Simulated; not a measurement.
Input and command of a calculation (plane waves; scalar-relativistic PAW potentials unless the input names others):

```yaml
crystal:
  lattice:
    - [1.9881860892, 1.1478797738, 6.4973822958]
    - [-1.9881860892, 1.1478797738, 6.4973822958]
    - [0.0, -2.2957595476, 6.4973822958]
  atoms:
    - { symbol: Ga, position: [0.9974622476, 0.9974622476, 0.9974622476] }
    - { symbol: Ga, position: [0.5026286533, 0.5026286533, 0.5026286533] }
    - { symbol: P, position: [0.6250516901, 0.6250516901, 0.6250516901] }
    - { symbol: As, position: [0.124857399, 0.124857399, 0.124857399] }
basis:
  ecutwfc: 420
kpoints:
  mp_grid: { grid: [9, 9, 9] }
hamiltonian:
  xc: pbe
  hubbard: { sites: [{ species: P, l: f, u_eff: 4.0 }] }
scf:
  occupations: { method: gaussian, width: 0.02 }
  max_iter: 80
output:
  forces: true
  eigenvalues: true
  stress: true
```

```bash
dft run input.yaml --threads 1 --pin off --max-ram 2560MiB --backend cpu --events-out ev --progress --plain --runs-dir out
```

Q: What is wrong with this input?

A: The program refuses it, because of a U on a shell that isn't there (hamiltonian.hubbard: not typed → {"sites": [{"species": "P", "l": "f", "u_eff": 4.0}]}). Without that key it is accepted.

Abridged log:
```
Error: inconsistent input (hamiltonian.hubbard.sites[].l, hamiltonian.hubbard.sites[].shell): the file of P doesn't list 4f, and it can't be added: PBE doesn't bind the shell 4f of the free atom, whose level lies at +1.11 eV. Type an atom or ion with it (hamiltonian.pseudopotentials.projection_atoms), take another file or name another shell
```